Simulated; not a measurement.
**LaTl3: what the functional changes**

Aim: hold the geometry of LaTl3 and change the functional (LDA, PBEsol, r²SCAN), with LAPW and PAW, to see how pressure and electronic structure move. Some runs scale the volume too.

Computed with an electronic-structure code (DFT, scalar-relativistic, functionals as named in each step, unless a step's input says otherwise).

## (1) Starting point

It takes space group Pm-3m (No. 221, cubic). The conventional cell has a = 4.799 Å, b = 4.799 Å, c = 4.799 Å, α = 90.00°, β = 90.00°, γ = 90.00°. Around La (site symmetry m-3m) lie 12 Tl at 3.39 Å. Around Tl (site symmetry 4/mmm) lie 4 La at 3.39 Å and 8 Tl at 3.39 Å.

Coordinates:

```cif
data_structure
_symmetry_space_group_name_H-M 'Pm-3m'
_symmetry_Int_Tables_number 221
_cell_length_a 4.7990
_cell_length_b 4.7990
_cell_length_c 4.7990
_cell_angle_alpha 90.000
_cell_angle_beta 90.000
_cell_angle_gamma 90.000
_cell_volume 110.52
loop_
_atom_site_label
_atom_site_type_symbol
_atom_site_symmetry_multiplicity
_atom_site_Wyckoff_symbol
_atom_site_fract_x
_atom_site_fract_y
_atom_site_fract_z
_atom_site_occupancy
La1 La 1 a 0.00000 0.00000 0.00000 1
Tl1 Tl 3 c 0.00000 0.50000 0.50000 1
```

The file gives the conventional cell by its symmetry; the runs use the cell typed in the input.

Atoms are numbered in the order of the input: La1, Tl2, Tl3, Tl4.

## (2) LDA, LAPW

The input, input.yaml:

```yaml
crystal:
  lattice:
    - [4.799, 0.0, 0.0]
    - [0.0, 4.799, 0.0]
    - [0.0, 0.0, 4.799]
  atoms:
    - { symbol: La, position: [0.0, 0.0, 0.0] }
    - { symbol: Tl, position: [0.0, 0.5, 0.5] }
    - { symbol: Tl, position: [0.5, 0.0, 0.5] }
    - { symbol: Tl, position: [0.5, 0.5, 0.0] }
kpoints:
  mp_grid: { grid: [8, 8, 8] }
  band_path:
    path:
      - [0.0, 0.0, 0.0]
      - [0.0, 0.5, 0.0]
      - [0.5, 0.5, 0.0]
      - [0.0, 0.0, 0.0]
      - [0.5, 0.5, 0.5]
      - [0.0, 0.5, 0.0]
      - [0.5, 0.5, 0.5]
      - [0.5, 0.5, 0.0]
    npoints: 5
scf:
  occupations: { method: fermi_dirac, width: 0.05 }
hamiltonian:
  xc: lda
  pseudopotentials: { kind: all_electron, lapw: { basis_error: 0.001 } }
output:
  forces: true
  stress: true
  eigenvalues: true
```

On the command line:

```console
$ dft run input.yaml --threads 1 --pin off --max-ram 4096MiB --backend cpu --events-out ev --progress --plain --runs-dir out
```

Log, cut to the lines that bear on the results:

```text
LAPW: plane waves up to 6.659 Å⁻¹, error target 1.0e-3 eV per atom; small_component_spin mean_spin; La in spheres of 1.697 Å, 29 of its electrons in bands, Dirac shells []; Tl in spheres of 1.697 Å, 35 of its electrons in bands, Dirac shells []
[...]
Pseudopotentials: kind: all_electron
Pseudopotential: La, LAPW, valence charge 29, Koelling and Harmon's equation, gaussian nucleus
Pseudopotential: Tl, LAPW, valence charge 35, Koelling and Harmon's equation, gaussian nucleus
Functional definition: SPW92
[...]
Crystal: 4 atoms, lattice volume = 110.523 Å³
Basis set: ecut = 168.9493638345385 eV, 515 PW (Γ), exchange–correlation at level 2
Bands: 81, of which v1, the nominal top of the filled ones, is band 67 counted from 1 (66 counted from 0)
Symmetry: 48 space group operations
Space group: Pm-3m (ITA 221), of the structure as read, at distance tolerance 4.8e-5 Å
k-points: 35 of 512
[...]
SCF iter   1: F=—  HF=-1882373.364164 eV  |F-HF|=—  |Δ(HF+E_count)|=         —  Δρ=1.29e-2  dr2=8.09e-1  ethr=6.04e-4  ⟨swp⟩=2.1  Hψ=17332  notcnv=0
[...]
the basis was enlarged: its passes take 131.3 KiB over the memory plan, 1 of 1 planned eigensolver slots
[...]
SCF iter  11: F=-1882372.798766 eV  HF=-1882372.798766 eV  |F-HF|=1.47e-8  |Δ(HF+E_count)|=   5.52e-8  Δρ=5.20e-6  dr2=6.58e-8  ethr=1.72e-10  ⟨swp⟩=2.0  Hψ=8762  notcnv=0
[...]
NSCF: frozen V_eff on 36 k-points
SCF converged after 11 iterations
Free energy (F): -1882372.798766 eV
[...]
E sigma→0 (E₀):  -1882372.788016 eV
Entropy (-TS):   -0.021499 eV (-5.375 meV/atom)
Fermi energy:    16.693477 eV
[...]
--- Forces (eV/Å), atoms counted from 1 ---
  atom   1  La     0.00000000    -0.00000000     0.00000000
  atom   2  Tl    -0.00000000     0.00000000     0.00000000
  atom   3  Tl    -0.00000000     0.00000000     0.00000000
  atom   4  Tl    -0.00000000    -0.00000000     0.00000000
[...]
--- Stress (GPa, compression-positive) ---
       -2.066791      -0.000000       0.000000
       -0.000000      -2.066791       0.000000
        0.000000       0.000000      -2.066791
  P = ⅓ Tr σ = -2.0668 GPa (-20.668 kbar)
--- Band table (eV; the first three rows and the last of 35) ---
[...]
```

Wall time 66 s (1 thread of Intel Xeon at 2.70GHz, shared host); peak memory 0.6 GiB.

Result: pressure -2.07 GPa; no gap.

## (3) LDA, PAW

Changes to input.yaml since step 2:

```diff
@@ -27,3 +27,3 @@
   xc: lda
-  pseudopotentials: { kind: all_electron, lapw: { basis_error: 0.001 } }
+  pseudopotentials: { kind: paw }
 output:
@@ -32 +32,6 @@
   eigenvalues: true
+  efg: { contact_densities: true }
+  write_density: true
+  write_potential: true
+  elf: true
+  volumetric_format: npy
```

On the command line:

```console
$ dft run input.yaml --threads 1 --pin off --max-ram 4096MiB --backend cpu --events-out ev --progress --plain --runs-dir out
```

Log, cut to the lines that bear on the results:

```text
La, Tl: output.efg is read without spin–orbit coupling, which moves field gradients at and beside such atoms by some per cent and up to a factor of two; PAW files take it under magnetization.noncollinear and magnetization.spin_orbit
[...]
Pseudopotentials: kind: paw
Pseudopotential: La, paw, valence charge 11, recommended cutoff 420 eV (normal)
Pseudopotential: Tl, paw, valence charge 13, recommended cutoff 420 eV (normal)
[... 1 set-up line as earlier in the session ...]
[...]
Crystal: 4 atoms, lattice volume = 110.523 Å³
Basis set: ecut = 420 eV, 2109 PW (Γ)
Bands: 30, of which v1, the nominal top of the filled ones, is band 25 counted from 1 (24 counted from 0)
[... 2 set-up lines as earlier in the session ...]
k-points: 35 of 512
[...]
--- Stress (GPa, compression-positive) ---
       -2.089698       0.000000      -0.000000
        0.000000      -2.089698       0.000000
        0.000000       0.000000      -2.089698
  P = ⅓ Tr σ = -2.0897 GPa (-20.897 kbar)
--- PAW observables at the nuclei: V_zz in 10²¹ V/m², potentials from the cell's mean, atoms counted from 1 ---
  atom   1  La V_zz =    -0.000000   η = 0.0000   by run symmetry: forbidden
            electrostatic potential = -9879.283838 V   contact ρ = 2238429.076067 e/Å³
  atom   2  Tl V_zz =   +26.085146   η = 0.0000   by run symmetry: allowed
            electrostatic potential = -17137.033670 V   contact ρ = 15225143.642561 e/Å³
  atom   3  Tl V_zz =   +26.085146   η = 0.0000   by run symmetry: allowed
            electrostatic potential = -17137.033670 V   contact ρ = 15225143.642561 e/Å³
  atom   4  Tl V_zz =   +26.085146   η = 0.0000   by run symmetry: allowed
            electrostatic potential = -17137.033670 V   contact ρ = 15225143.642561 e/Å³
--- Band table (eV; the first three rows and the last of 35) ---
[...]
```

Wall time 13 s (1 thread of Intel Xeon at 2.70GHz, shared host); peak memory 0.52 GiB.

Read from it: pressure -2.09 GPa; no gap; Vzz La1 0 (by symmetry or below 0.004), Tl2 26.09 (η = 0.00) (10²¹ V/m²).

## (4) LDA, LAPW, volume × 0.96

The input, input.yaml:

```yaml
crystal:
  lattice:
    - [4.7341406979, 0.0, 0.0]
    - [0.0, 4.7341406979, 0.0]
    - [0.0, 0.0, 4.7341406979]
  atoms:
    - { symbol: La, position: [0.0, 0.0, 0.0] }
    - { symbol: Tl, position: [0.0, 0.5, 0.5] }
    - { symbol: Tl, position: [0.5, 0.0, 0.5] }
    - { symbol: Tl, position: [0.5, 0.5, 0.0] }
kpoints:
  mp_grid: { grid: [8, 8, 8] }
scf:
  occupations: { method: fermi_dirac, width: 0.05 }
hamiltonian:
  xc: lda
  pseudopotentials: { kind: all_electron, lapw: { basis_error: 0.001 } }
output:
  forces: true
  stress: true
  eigenvalues: true
```

On the command line:

```console
$ dft run input.yaml --threads 1 --pin off --max-ram 4096MiB --backend cpu --events-out ev --progress --plain --runs-dir out
```

Log, cut to the lines that bear on the results:

```text
LAPW: plane waves up to 6.772 Å⁻¹, error target 1.0e-3 eV per atom; small_component_spin mean_spin; La in spheres of 1.674 Å, 29 of its electrons in bands, Dirac shells []; Tl in spheres of 1.674 Å, 35 of its electrons in bands, Dirac shells []
[...]
[... 4 set-up lines as earlier in the session ...]
[...]
Crystal: 4 atoms, lattice volume = 106.102 Å³
Basis set: ecut = 174.71794145311895 eV, 587 PW (Γ), exchange–correlation at level 2
Bands: 81, of which v1, the nominal top of the filled ones, is band 67 counted from 1 (66 counted from 0)
[... 1 set-up line as earlier in the session ...]
Space group: Pm-3m (ITA 221), of the structure as read, at distance tolerance 4.7e-5 Å
k-points: 35 of 512
[...]
the basis was enlarged: its passes take 131.3 KiB over the memory plan, 1 of 1 planned eigensolver slots
[...]
SCF iter  11: F=-1882372.825770 eV  HF=-1882372.825770 eV  |F-HF|=4.66e-9  |Δ(HF+E_count)|=   3.40e-8  Δρ=3.98e-6  dr2=2.90e-8  ethr=1.19e-10  ⟨swp⟩=2.1  Hψ=8686  notcnv=0
[...]
SCF converged after 11 iterations
Free energy (F): -1882372.825770 eV
[...]
E sigma→0 (E₀):  -1882372.815614 eV
Entropy (-TS):   -0.020312 eV (-5.078 meV/atom)
Fermi energy:    17.531994 eV
[...]
--- Forces (eV/Å), atoms counted from 1 ---
  atom   1  La     0.00000000     0.00000000     0.00000000
  atom   2  Tl    -0.00000000     0.00000000     0.00000000
  atom   3  Tl    -0.00000000     0.00000000     0.00000000
  atom   4  Tl    -0.00000000    -0.00000000    -0.00000000
[...]
--- Stress (GPa, compression-positive) ---
        0.205339      -0.000000       0.000000
       -0.000000       0.205339       0.000000
        0.000000       0.000000       0.205339
  P = ⅓ Tr σ = 0.2053 GPa (2.053 kbar)
--- Band table (eV; the first three rows and the last of 35) ---
[...]
```

Wall time 56 s (1 thread of Intel Xeon at 2.70GHz, shared host); peak memory 0.61 GiB.

This run gives: pressure 0.21 GPa; no gap.

## (5) LDA, PAW, volume × 0.96

Changes to input.yaml since step 4:

```diff
@@ -16,3 +16,3 @@
   xc: lda
-  pseudopotentials: { kind: all_electron, lapw: { basis_error: 0.001 } }
+  pseudopotentials: { kind: paw }
 output:
@@ -21 +21,2 @@
   eigenvalues: true
+  efg: { contact_densities: true }
```

On the command line:

```console
$ dft run input.yaml --threads 1 --pin off --max-ram 4096MiB --backend cpu --events-out ev --progress --plain --runs-dir out
```

Log, cut to the lines that bear on the results:

```text
La, Tl: output.efg is read without spin–orbit coupling, which moves field gradients at and beside such atoms by some per cent and up to a factor of two; PAW files take it under magnetization.noncollinear and magnetization.spin_orbit
[...]
[... 4 set-up lines as earlier in the session ...]
[...]
Crystal: 4 atoms, lattice volume = 106.102 Å³
Basis set: ecut = 420 eV, 2103 PW (Γ)
Bands: 30, of which v1, the nominal top of the filled ones, is band 25 counted from 1 (24 counted from 0)
[... 2 set-up lines as earlier in the session ...]
k-points: 35 of 512
[...]
--- Stress (GPa, compression-positive) ---
        0.178057       0.000000       0.000000
        0.000000       0.178057       0.000000
        0.000000       0.000000       0.178057
  P = ⅓ Tr σ = 0.1781 GPa (1.781 kbar)
--- PAW observables at the nuclei: V_zz in 10²¹ V/m², potentials from the cell's mean, atoms counted from 1 ---
  atom   1  La V_zz =    +0.000000   η = 0.0000   by run symmetry: forbidden
            electrostatic potential = -9880.300208 V   contact ρ = 2238428.759624 e/Å³
  atom   2  Tl V_zz =   +26.740882   η = 0.0000   by run symmetry: allowed
            electrostatic potential = -17137.849469 V   contact ρ = 15225139.474513 e/Å³
  atom   3  Tl V_zz =   +26.740882   η = 0.0000   by run symmetry: allowed
            electrostatic potential = -17137.849469 V   contact ρ = 15225139.474513 e/Å³
  atom   4  Tl V_zz =   +26.740882   η = 0.0000   by run symmetry: allowed
            electrostatic potential = -17137.849469 V   contact ρ = 15225139.474513 e/Å³
--- Band table (eV; the first three rows and the last of 35) ---
[...]
```

Run time: 8 s. Hardware: 1 thread of Intel Xeon at 2.70GHz, shared host; peak memory 0.49 GiB.

Read from it: pressure 0.18 GPa; no gap; Vzz La1 0 (by symmetry or below 0.004), Tl2 26.74 (η = 0.00) (10²¹ V/m²).

(Part 1 of 2 ends here.)
